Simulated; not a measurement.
One run on LiO (Pm-3m): total moment held at 0.4 μB

All numbers below come from DFT, PBE, all-electron PAW with datasets made for the crystal, scalar-relativistic.

Command: `dft run input.yaml --threads 1 --pin off --max-ram 3072MiB --backend cpu --events-out ev --progress --plain --runs-dir out`

```yaml
crystal:
  lattice:
    - [2.538121, 0.0, 0.0]
    - [0.0, 2.538121, 0.0]
    - [0.0, 0.0, 2.538121]
  atoms:
    - { symbol: Li, position: [0.5, 0.5, 0.5] }
    - { symbol: O, position: [0.0, 0.0, 0.0], spin: 0.4 }
magnetization:
  spin_polarized: true
  initial_magnetization: 0.4
  spin_locking: { lock_magnetization: hard }
kpoints:
  mp_grid: { grid: [11, 11, 11] }
scf:
  occupations: { method: fermi_dirac, width: 0.05 }
  lower_state_search: "off"
hamiltonian:
  xc: pbe
  pseudopotentials: { kind: all_electron, datasets: crystal }
output:
  forces: true
  stress: true
  eigenvalues: false
```

Log:

```
settings of this run that can trade accuracy for cost: output.eigenvalues: false. Do not mix this run's numbers with those of runs without the same settings; the input reference describes each key
hamiltonian.pseudopotentials.datasets: crystal makes datasets for this crystal and solves the spheres of its atoms anew in each pass: cutoff 300.0 eV, the density's 1200.0 eV; for an error of 0.50 meV an atom under PBE, 1.0 meV for the cell; an energy difference from a run of another recipe may be off by several times the error for the cell, under r2SCAN by more, where some 0.1 meV an atom stays a …
Engine: dft
Pseudopotentials: kind: all_electron
Pseudopotential: Li, paw, valence charge 3, recommended cutoff 300 eV (normal), crystal/all_electron/pbe/scalar/gaussian/Li, Koelling and Harmon's equation, gaussian nucleus
Pseudopotential: O, paw, valence charge 6, recommended cutoff 300 eV (normal), crystal/all_electron/pbe/scalar/gaussian/O, Koelling and Harmon's equation, gaussian nucleus
Functional definition: PBE
  parameter kappa = 0.804
  parameter beta = 0.06672455060314922
  exchange = pbe_x(kappa = kappa, mu = beta*pi^2/3)
  correlation = pbe_c(beta = beta)
Crystal: 2 atoms, lattice volume = 16.351 Å³
Basis set: ecut = 300 eV, 179 PW (Γ), exchange–correlation on 30×30×30 points (8 copies of the dense FFT grid, shifted against one another)
Bands: 9, of which v1, the nominal top of the filled ones, is band 5 counted from 1 (4 counted from 0)
Symmetry: 48 space group operations
Space group: Pm-3m (ITA 221), of the structure as read, at distance tolerance 2.5e-5 Å
Magnetic group: BNS 221.92 (UNI 1594), of the structure as read, at distance tolerance 2.5e-5 Å
k-points: 56 of 1331
Non-local potential: Li, projectors of the file, l = 0: 2, l = 1: 1
Non-local potential: O, projectors of the file, l = 0: 2, l = 1: 2
PAW form: soft (Blöchl's): semilocal exchange-correlation on the pseudo side does not see the compensation charge
PAW one-centre angular grid: Li, 110 points (default); XC on its mesh's 2025 points in the sphere
PAW one-centre angular grid: O, 110 points (default); XC on its mesh's 1993 points in the sphere
Initial density: superposition of atomic densities (chi_scale 0.1, normalization cell, long waves kept (reshape's long-wave potential 0.00 eV rms))
Starting moments: Σ|m| = 0.4 μB on 1 of 2 sites
Initial wavefunctions: pseudopotential atomic-orbital guess
Functional: x = pbe(κ = 0.804, μ = 0.2195149727645171), c = pbe(β = 0.06672455060314922)
iter 1 solved again at ethr=1.64e-3 eV; its pass at ethr=1.00e-1 eV (dr2=1.48e-1 eV) is discarded
SCF iter   1: F=—  HF=-2252.466041 eV  |F-HF|=—  |Δ(HF+E_count)|=         —  Δρ=2.18e-2 (↑1.79e-2 ↓2.18e-2)  dr2=1.72e-1  dr2_m=3.44e-3  M=0.400 μB ∫|m|=0.406 μB  β_m=0.30  ethr=1.64e-3  ⟨swp⟩=3.7  Hψ=6303  notcnv=0
preconditioner: auto → none  [metal: Δε(μ)=0.077 eV  Ē_g=18.626 eV  σ=0.050 eV  W_gap=0.36  n_scr=0 (ndim 8)  ℏωp=24.3 eV  f_vac=0.000  D(μ)=1.47/eV (n_scr^D=18)]
[...]
SCF iter   5: F=—  HF=-2252.518206 eV  |F-HF|=—  |Δ(HF+E_count)|=   6.14e-4  Δρ=3.55e-4 (↑3.55e-4 ↓1.46e-4)  dr2=3.31e-5  dr2_m=2.24e-6  M=0.400 μB ∫|m|=0.415 μB  β_m=0.72  ethr=5.53e-6  ⟨swp⟩=2.1  Hψ=2225  notcnv=0  defer=7
SCF iter   6: F=—  HF=-2252.518203 eV  |F-HF|=—  |Δ(HF+E_count)|=   3.14e-6  Δρ=8.04e-5 (↑8.04e-5 ↓2.79e-5)  dr2=7.31e-7  dr2_m=2.98e-7  M=0.400 μB ∫|m|=0.415 μB  β_m=0.86  ethr=3.68e-7  ⟨swp⟩=2.2  Hψ=1590  notcnv=0
SCF iter   7: F=—  HF=-2252.518204 eV  |F-HF|=—  |Δ(HF+E_count)|=   6.86e-7  Δρ=1.58e-5 (↑5.39e-6 ↓1.58e-5)  dr2=6.72e-8  dr2_m=4.39e-9  M=0.400 μB ∫|m|=0.415 μB  β_m=0.85  ethr=8.13e-9  ⟨swp⟩=2.7  Hψ=1783  notcnv=0
SCF iter   8: F=-2252.518204 eV  HF=-2252.518204 eV  |F-HF|=3.58e-9  |Δ(HF+E_count)|=   8.66e-9  Δρ=5.03e-6 (↑1.99e-6 ↓5.03e-6)  dr2=7.11e-9  dr2_m=4.08e-10  M=0.400 μB ∫|m|=0.415 μB  ethr=7.46e-10  ⟨swp⟩=2.3  Hψ=1609  notcnv=0
SCF 1 converged in 8 iterations: F = -2252.518207 eV  dr2 = 7.11e-9
  Residual-converged pass: ⟨swp⟩=2.1  Hψ=1377  notcnv=0  max |occ|·‖R‖ = 5.2e-6 eV (tolerance 5.3e-6 eV)  dr2=7.21e-9  dr2_m=4.24e-10  dr2_onsite=3.79e-9  max |Δocc| = 5.0e-11
[...]
Per-site moments (μB) at R_I (Å): [(-0.0024713459957268393, 0.9067068713499897), (0.3884887266358134, 0.9067068713499897)]
Free energy (F): -2252.518207 eV
Harris-Foulkes:  -2252.518207 eV  (|F-HF|=3.58e-9)
Internal energy: -2252.505329 eV  (E = F + TS)
E sigma→0 (E₀):  -2252.511768 eV
Entropy (-TS):   -0.012878 eV (-6.439 meV/atom)
Past the cutoff: the bands carry plane waves up to 1.75 times it, of which those up to 1.5 times it add -0.000143 eV an atom, each by itself; the spheres take 0.000072 eV an atom off the energy for waves past 1.75 times it
By the cutoff:   a pressure is off by up to 0.006 GPa (1.2 times the spheres' own share and the shells' term, over an atom's volume, and 0.004 GPa: a bound that held against runs at twice the plane waves)
Past the cutoffs: a stress includes 0.0029 GPa for waves and charges beyond them, in addition to the slope of what the spheres take
In the spheres:  the bands' charges fall short by 1.1e-7 e at most (sound up to 1e-3)
Fermi energy:    3.468804 (↑ 3.374336, ↓ 3.563273) eV
--- Per-component energies (eV) ---
  E_band       = -98.154096
  E_kinetic    = 102.329448
  E_local      = -133.452863  (includes V_loc(G=0)·N_el)
  E_nonlocal   = -158.902837
  E_hartree    = 112.764310
  E_xc         = -47.551500
  E_vxc        = -61.698736  (∫ρ·V_xc dr)
  E_paw        = -2400.148655  (= ΣΔE_a)
  E_vpaw       = -788.492085  (= ΣTr[D̂ρ^β])
  E_ewald      = -444.075927
  E_smearing   = -0.012878  (= −TS)
  E_closure    = 716.532695  (closes the sum)
  Σ components = -2252.518207   (vs F -2252.518207, Δ=0.00e0)
  The terms above E_closure are by the made datasets' own strengths, without shells solved beside the bands.
--- Forces (eV/Å), atoms counted from 1 ---
  atom   1  Li     0.00000000     0.00000000    -0.00000000
  atom   2  O     -0.00000000     0.00000000    -0.00000000
  max |Σ_I F_I| component: 2.30e-31 eV/Å
--- Stress (GPa, compression-positive) ---
       -3.885613       0.000000       0.000000
       -0.000000      -3.885613       0.000000
        0.000000       0.000000      -3.885613
  P = ⅓ Tr σ = -3.8856 GPa (-38.856 kbar)
settings of this run that can trade accuracy for cost: output.eigenvalues: false. Do not mix this run's numbers with those of runs without the same settings; the input reference describes each key
```

Site moments (μB): Li1 0.00, O2 0.39. Cell moment 0.40 μB.

The magnetic group in the log treats spin as a scalar label, without spin–orbit coupling.

The runs typed with the search for lower states off end where their start leads. These are results for the start and cell typed. The real compound can order otherwise, in a larger cell, or not at all, since semilocal functionals at zero temperature often overstate magnetism.

It took 3.9 s on 1 thread of Arm Neoverse V1, on a shared host, peak memory 0.35 GiB.
